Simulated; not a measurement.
KRb2InF6 (from a published structure), relaxed with r2SCAN in a plane-wave code: it is cubic, Fm-3m (No. 225); a = 9.121 Å in the conventional setting, 18.97 Å³ an atom. K is surrounded by 6 F at 2.49 Å; Rb is surrounded by 12 F at 3.23 Å; In is surrounded by 6 F at 2.07 Å; F is surrounded by 1 In at 2.07 Å and 1 K at 2.49 Å and 4 Rb at 3.23 Å. The primitive cell holds 10 atoms in 189.70 Å³. Spin-unpolarised calculation; the starting structure is a published one, and the numbers are computed.

Computed values: HSE06 (4×4×4) gives a least gap of 7.52 eV and a least direct gap of 7.79 eV. In PBE's bands the lowest conduction level rises by 0.033 eV from Γ to the point 0.0689 1/Å along Γ–X; the direct gap at Γ is 5.65 eV. r2SCAN's ε∞ is 2.02.

Q: At what wavelength does absorption set in by HSE06, excitons left aside?

A: λ = 1239.84 eV nm/E: 165 nm for the least gap, where it needs phonons and is weak, and 159 nm for direct transitions. That lies in the ultraviolet, so by this gap the crystal is transparent to visible light.

Q: Estimate the electron mass at Γ from the rise of PBE's conduction level.

A: A parabola gives m*/mₑ = (ħ²/2mₑ) k²/ΔE = 3.810 × 0.0689²/0.033 = 0.548. The band flattens away from Γ; with E(1 + E/E_g) = ħ²k²/2m* the mass at the edge is 0.548/(1 + 0.033/5.65) = 0.545 (1/E_g is only a rough value for the bending). It is PBE's mass, and a gap that is too small makes it too light.

Q: What refractive index and reflectivity at normal incidence follow, below the gap and above the phonons?

A: n = √2.02 = 1.421; R = ((n − 1)/(n + 1))² = (0.421/2.421)² = 3.0 % a face.

No spin-orbit coupling is included; it can move band edges with weight on the heavy atoms by tenths of an eV.

The meshes of the hybrids are coarse, so their gaps aren't converged to the digits shown.

For a response run the program warns that the ground state's bands aren't all converged, so ε∞ carries an extra error.

Timing: 5 timed runs behind this (inputs of 10 atoms) took 7.1 to 58 s of wall time each (median 15 s), on 2 threads of AMD EPYC 7R13 (Zen 3), plus one NVIDIA H100 GPU for 2 of the runs. Of these: PBE band structure, 7.1 s on 2 threads; PBE relaxation, 11 s on 2 threads; r2SCAN relaxation, 17 s on 2 threads; HSE06 single point, 58 s on one NVIDIA H100 GPU, with 2 threads. The times give a sense of scale, and aren't a controlled comparison. The hosts were shared with other jobs. The program was a development build.
